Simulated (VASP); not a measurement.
# TiPbO₃: convergence, self-consistent run

TiPbO₃, P4mm (no. 99), 5 atoms in the cell. R2SCAN; PAW potentials Pb_d, Ti_sv, O (PBE set). VASP 6.6.1.

Wanted: energy within 0.2 meV/atom; levels at the zone centre within 0.003 eV.

What the run is for: comparing ways to start.

Levels at the zone centre: counted from the valence top at that point.

POSCAR:
```
TiPbO3
1.0
    3.8795519000      0.0000000000      0.0000000000
    0.0000000000      3.8795519000      0.0000000000
    0.0000000000      0.0000000000      4.2858876200
Pb Ti O
1 1 3
Direct
    0.0000000000      0.0000000000      0.1235879500
    0.5000000000      0.5000000000      0.5825144400
    0.5000000000      0.5000000000      0.9957823200
    0.5000000000      0.0000000000      0.4941576500
    0.0000000000      0.5000000000      0.4941576500
```

## How the run starts

| How the run starts | Energy less reference (meV/atom) | Levels at the zone centre, largest deviation (eV) | Time (s) |
|---|---|---|---|
| from scratch: 19 SCF iterations | 0.00 | 0.0000 | 150 |
| PBE orbitals (WAVECAR): 15 + 10 SCF iterations (time of both runs) | 0.00 | 0.0008 | 123 |
| PBE density (CHGCAR): 15 + 19 SCF iterations (time of both runs) | 0.00 | 0.0006 | 182 |
| loose PBE orbitals: 13 + 10 SCF iterations (time of both runs) | 0.00 | 0.0009 | 127 |

Chosen: from scratch: 19 SCF iterations; no other choice that stays within the tolerance saves 30 % of the time.

The chosen settings are those of the reference run.

Values of the reference run: Levels at the zone centre: 0, 0, 3.577 eV from the valence top at Gamma.

## The input

INCAR:
```
METAGGA  = R2SCAN         # meta-GGA
ISMEAR   = 0              # smearing method
SIGMA    = 0.03           # smearing width, eV
LWAVE    = F              # write WAVECAR
LCHARG   = F              # write CHGCAR
ISIF     = 2              # what is computed and relaxed
PREC     = Accurate       # precision mode
LASPH    = T              # aspherical terms in the spheres
LREAL    = F              # projectors in reciprocal space
ALGO     = Normal         # electronic algorithm
EDIFF    = 1E-6           # SCF threshold, eV
NELM     = 120            # most SCF steps
GGA_COMPAT= F            
ENCUT    = 580            # plane-wave cutoff, eV
EFERMI   = MIDGAP       
LMIXTAU  = T             
```

KPOINTS:
```
k-points
0
Gamma
  6 6 6
```

Commands:
```
cat potpaw_PBE.64/Pb_d/POTCAR potpaw_PBE.64/Ti_sv/POTCAR potpaw_PBE.64/O/POTCAR > POTCAR
mpirun -np 1 vasp_std > vasp.out
```

The chosen input took VASP 6.6.1 150 s on 1 core (Intel Xeon 6975P-C (Granite Rapids)), a shared host.
